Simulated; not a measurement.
The geometry is COD entry 9008907, unchecked; take it as a test cell. It is an old determination, and later ones may differ.

SbPd: DFT, PBE, PAW with the program's default frozen-core files, scalar-relativistic.

```yaml
crystal:
  lattice:
    - [4.0699985306, 0.0, 0.0]
    - [-2.0349992653, 3.5247221209, 0.0]
    - [0.0, 0.0, 5.582]
  atoms:
    - { symbol: Sb, position: [0.3333333333, 0.6666666667, 0.25] }
    - { symbol: Sb, position: [0.6666666667, 0.3333333333, 0.75] }
    - { symbol: Pd, position: [0.0, 0.0, 0.0] }
    - { symbol: Pd, position: [0.0, 0.0, 0.5] }
kpoints:
  mp_grid: { grid: [12, 12, 8] }
  band_path:
    path:
      - [0.0, 0.0, 0.0]
      - [0.5, 0.0, 0.0]
      - [0.3333333333, 0.3333333333, 0.0]
      - [0.0, 0.0, 0.0]
      - [0.0, 0.0, 0.5]
      - [0.5, 0.0, 0.5]
      - [0.3333333333, 0.3333333333, 0.5]
      - [0.0, 0.0, 0.5]
      - [0.5, 0.0, 0.5]
    npoints: 8
scf:
  occupations: { method: fermi_dirac, width: 0.08 }
hamiltonian:
  xc: pbe
  pseudopotentials: { kind: paw }
output:
  forces: true
  stress: true
  eigenvalues: true
  efg: { contact_densities: true }
  populations: true
  bader: true
  dos: { projected: true, de: 0.2, e_range: [-14, 8] }
```

Output:

```
Pd, Sb: output.efg is read without spin–orbit coupling, which moves field gradients at and beside such atoms by some per cent and up to a factor of two; PAW files take it under magnetization.noncollinear and magnetization.spin_orbit
Engine: dft
Pseudopotentials: kind: paw
Pseudopotential: Sb, paw, valence charge 15, recommended cutoff 420 eV (normal)
Pseudopotential: Pd, paw, valence charge 18, recommended cutoff 420 eV (normal)
Functional definition: PBE
  parameter kappa = 0.804
  parameter beta = 0.06672455060314922
  exchange = pbe_x(kappa = kappa, mu = beta*pi^2/3)
  correlation = pbe_c(beta = beta)
Crystal: 4 atoms, lattice volume = 80.077 Å³
Basis set: ecut = 420 eV, 1579 PW (Γ), exchange–correlation on 60×60×80 points (8 copies of the dense FFT grid, shifted against one another)
Bands: 40, of which v1, the nominal top of the filled ones, is band 33 counted from 1 (32 counted from 0)
Symmetry: 24 space group operations
Space group: P63/mmc (ITA 194), of the structure as read, at distance tolerance 4.3e-5 Å
k-points: 95 of 1152
Non-local potential: Sb, projectors of the file, l = 0: 2, l = 1: 2, l = 2: 2, l = 3: 2
Non-local potential: Pd, projectors of the file, l = 0: 2, l = 1: 2, l = 2: 2, l = 3: 1
PAW form: soft (Blöchl's): semilocal exchange-correlation on the pseudo side does not see the compensation charge
PAW one-centre angular grid: Sb, 590 points (default); XC on 64 Gauss nodes
PAW one-centre angular grid: Pd, 590 points (default); XC on 64 Gauss nodes
Initial density: superposition of atomic densities (neutral atoms: chi_scale 0, normalization atom), corrected by the library's trained network
Initial wavefunctions: pseudopotential atomic-orbital guess
Functional: x = pbe(κ = 0.804, μ = 0.2195149727645171), c = pbe(β = 0.06672455060314922)
SCF iter   1: F=—  HF=-26916.310610 eV  |F-HF|=—  |Δ(HF+E_count)|=         —  Δρ=2.19e-3  dr2=1.99e-3  ethr=1.77e-3  ⟨swp⟩=6.8  Hψ=15481  notcnv=0  defer=19
preconditioner: auto → LDOS  [metal: Δε(μ)=0.035 eV  Ē_g=18.623 eV  σ=0.080 eV  W_gap=0.11  n_scr=22 (ndim 8)  ℏωp=29.3 eV  f_vac=0.011  D(μ)=1.69/eV (n_scr^D=8)  β→1.0]
SCF iter   2: F=—  HF=-26916.311950 eV  |F-HF|=—  |Δ(HF+E_count)|=   1.34e-3  Δρ=1.24e-3  dr2=1.03e-3  ethr=3.02e-6  ⟨swp⟩=2.2  Hψ=7539  notcnv=0  defer=34
SCF iter   3: F=—  HF=-26916.311678 eV  |F-HF|=—  |Δ(HF+E_count)|=   2.72e-4  Δρ=2.85e-4  dr2=6.07e-5  ethr=1.56e-6  ⟨swp⟩=2.0  Hψ=6632  notcnv=0  defer=34
SCF iter   4: F=—  HF=-26916.311692 eV  |F-HF|=—  |Δ(HF+E_count)|=   1.39e-5  Δρ=3.98e-5  dr2=8.41e-7  ethr=9.20e-8  ⟨swp⟩=2.0  Hψ=4795  notcnv=0  defer=34
iter 5 did not close the SCF: its close was put off for the readings that it lacked (scf_convergence_deferred on its scf_iter line)
SCF iter   5: F=-26916.311692 eV  HF=-26916.311692 eV  |F-HF|=4.18e-8  |Δ(HF+E_count)|=   2.15e-7  Δρ=9.15e-6  dr2=5.27e-8  ethr=1.27e-9  ⟨swp⟩=2.0  Hψ=6104  notcnv=0  defer=34
SCF iter   6: F=-26916.311692 eV  HF=-26916.311692 eV  |F-HF|=7.06e-10  |Δ(HF+E_count)|=   9.27e-9  Δρ=1.43e-6  dr2=8.66e-10  ethr=7.98e-11  ⟨swp⟩=5.2  Hψ=15504  notcnv=0
SCF 1 converged in 6 iterations: F = -26916.311692 eV  dr2 = 8.66e-10
  greatest PAW one-centre occupation: 0.999 electrons in one spin orbital (limit 2), on the Pd atom at site 3 (counted from 0), in its partial waves of l = 0
NSCF: frozen V_eff on 65 k-points
SCF converged after 6 iterations
Free energy (F): -26916.311692 eV
Harris-Foulkes:  -26916.311692 eV  (|F-HF|=7.06e-10)
Internal energy: -26916.275260 eV  (E = F + TS)
E sigma→0 (E₀):  -26916.293476 eV
Entropy (-TS):   -0.036432 eV (-9.108 meV/atom)
Fermi energy:    15.538950 eV
--- Per-component energies (eV) ---
  E_band       = -640.424871
  E_kinetic    = 1448.481017
  E_local      = -7275.619647  (includes V_loc(G=0)·N_el)
  E_nonlocal   = 1161.059040
  E_hartree    = 3150.167608
  E_xc         = -617.261685
  E_vxc        = -620.052410  (∫ρ·V_xc dr)
  E_paw        = -16655.255491  (= ΣΔE_a)
  E_vpaw       = -1654.629511  (= ΣTr[D̂ρ^β])
  E_aug_tail   = 0.000403  (compensation charges beyond the density's cutoff)
  E_ewald      = -8127.846504
  E_smearing   = -0.036432  (= −TS)
  E_closure    = 0.000000  (closes the sum)
  Σ components = -26916.311692   (vs F -26916.311692, Δ=0.00e0)
--- Forces (eV/Å), atoms counted from 1 ---
  atom   1  Sb    -0.00000000     0.00000000     0.00000000
  atom   2  Sb    -0.00000000     0.00000000     0.00000000
  atom   3  Pd     0.00000000    -0.00000000    -0.00000000
  atom   4  Pd    -0.00000000    -0.00000000     0.00000000
  max |Σ_I F_I| component: 2.78e-17 eV/Å
--- Stress (GPa, compression-positive) ---
        6.580348       0.000000       0.000000
        0.000000       6.580348       0.000000
        0.000000       0.000000       6.500393
  P = ⅓ Tr σ = 6.5537 GPa (65.537 kbar)
--- PAW observables at the nuclei: V_zz in 10²¹ V/m², potentials from the cell's mean, atoms counted from 1 ---
  atom   1  Sb V_zz =    +5.214078   η = 0.0000   by run symmetry: allowed
            electrostatic potential = -8415.191621 V   contact ρ = 1350085.695422 e/Å³
  atom   2  Sb V_zz =    +5.214078   η = 0.0000   by run symmetry: allowed
            electrostatic potential = -8415.191621 V   contact ρ = 1350085.695422 e/Å³
  atom   3  Pd V_zz =    -4.247685   η = 0.0000   by run symmetry: allowed
            electrostatic potential = -7251.612811 V   contact ρ = 865652.142070 e/Å³
  atom   4  Pd V_zz =    -4.247685   η = 0.0000   by run symmetry: allowed
            electrostatic potential = -7251.612811 V   contact ρ = 865652.142070 e/Å³
--- Band table (eV; the first three rows and the last of 95) ---
  k-point 0: bands = ["-69.4309", "-69.4155", "-35.2603", "-35.1962", "-35.1962", "-35.1774", "-35.1774", "-35.0682", "-13.8079", "-13.8079", "-13.7869", "-13.7843", "-13.7843", "-13.7840", "-13.7792", "-13.7792", "-13.7738", "-13.7738", "3.3312", "6.7345", "9.3045", "10.2153", "10.2153", "10.6845", "11.5690", "11.5690", "12.0845", "12.0845", "13.1187", "13.1187", "15.3972", "16.1089", "16.1089", "18.1919", "18.6678", "18.7148", "18.7148", "21.1512", "21.5243", "21.5243"]
  k-point 1: bands = ["-69.4303", "-69.4161", "-35.2531", "-35.1955", "-35.1955", "-35.1782", "-35.1782", "-35.0756", "-13.8069", "-13.8069", "-13.7867", "-13.7849", "-13.7849", "-13.7840", "-13.7791", "-13.7791", "-13.7743", "-13.7743", "3.4051", "6.4108", "9.6777", "10.2706", "10.2706", "10.7590", "11.6095", "11.6095", "11.9964", "11.9964", "13.0001", "13.0001", "15.2329", "16.2980", "16.2980", "17.7616", "18.6705", "18.6705", "18.8593", "21.4334", "21.5380", "21.5380"]
  k-point 2: bands = ["-69.4286", "-69.4177", "-35.2324", "-35.1935", "-35.1935", "-35.1802", "-35.1802", "-35.0966", "-13.8040", "-13.8040", "-13.7868", "-13.7868", "-13.7864", "-13.7843", "-13.7788", "-13.7788", "-13.7755", "-13.7755", "3.6251", "5.7586", "10.4331", "10.4331", "10.4355", "10.9636", "11.7280", "11.7280", "11.7492", "11.7492", "12.7331", "12.7331", "14.8889", "16.7607", "16.7607", "16.8366", "18.5270", "18.5270", "19.3589", "21.5981", "21.5981", "21.8790"]
  k-point 94: bands = ["-69.4231", "-69.4231", "-35.1889", "-35.1889", "-35.1883", "-35.1883", "-35.1645", "-35.1645", "-13.7994", "-13.7994", "-13.7927", "-13.7927", "-13.7771", "-13.7771", "-13.7758", "-13.7758", "-13.7721", "-13.7721", "5.7973", "5.7973", "10.0550", "10.0550", "10.9403", "10.9403", "11.2553", "11.2553", "12.2616", "12.2616", "12.3201", "12.3201", "13.2915", "13.2915", "13.7205", "13.7205", "19.3645", "19.3645", "21.9953", "21.9953", "22.7015", "22.7015"]
--- Löwdin populations: 4 sites ---
  site symbol       q [e]
     0     Sb     15.4485
     1     Sb     15.4485
     2     Pd     17.3360
     3     Pd     17.3360
  spilling = 0.006533 (of n_electrons = 66.000000)
--- Bader charges: 4 sites ---
  site symbol  charge [e]  shift [e]
     0     Sb      0.4569     0.0001
     1     Sb      0.4569     0.0001
     2     Pd     -0.4569     0.0001
     3     Pd     -0.4569     0.0001
  estimated error of the sums over rays = 4.1e-4 e
```

populations.tsv:

```
# site	symbol	l	j	q
# orbitals = lowdin
# n_electrons = 66.000000
# spilling = 0.006533
0	Sb	0_5S	-	1.842412
0	Sb	1_5P	-	3.606837
0	Sb	2_4D	-	9.999209
1	Sb	0_5S	-	1.842412
1	Sb	1_5P	-	3.606837
1	Sb	2_4D	-	9.999209
2	Pd	0_4S	-	1.996342
2	Pd	1_4P	-	5.994433
2	Pd	2_4D	-	9.345188
3	Pd	0_4S	-	1.996342
3	Pd	1_4P	-	5.994433
3	Pd	2_4D	-	9.345188
```

bader_charges.tsv:

```
# site	symbol	x_ang	y_ang	z_ang	partial_charge_e	electrons	volume_ang3	relative_density_drop	shared_charge_e	partial_wave_shift_e
# quadrature_error_electrons = 4.1e-4
0	Sb	0.0000	2.3498	1.3955	0.45691	50.54309	21.75	-	0.45691	0.00013
1	Sb	2.0350	1.1749	4.1865	0.45694	50.54306	21.75	-	0.45694	0.00013
2	Pd	0.0000	0.0000	0.0000	-0.45691	46.45691	18.29	-	-0.45691	0.00013
3	Pd	0.0000	0.0000	2.7910	-0.45694	46.45694	18.29	-	-0.45694	0.00013
```

Spin polarisation is left out, and whether a magnetic state lies lower isn't shown here.

The run behind this (4 atoms in its input) needed 70 s on one thread (processor not recorded). The program was a development build.
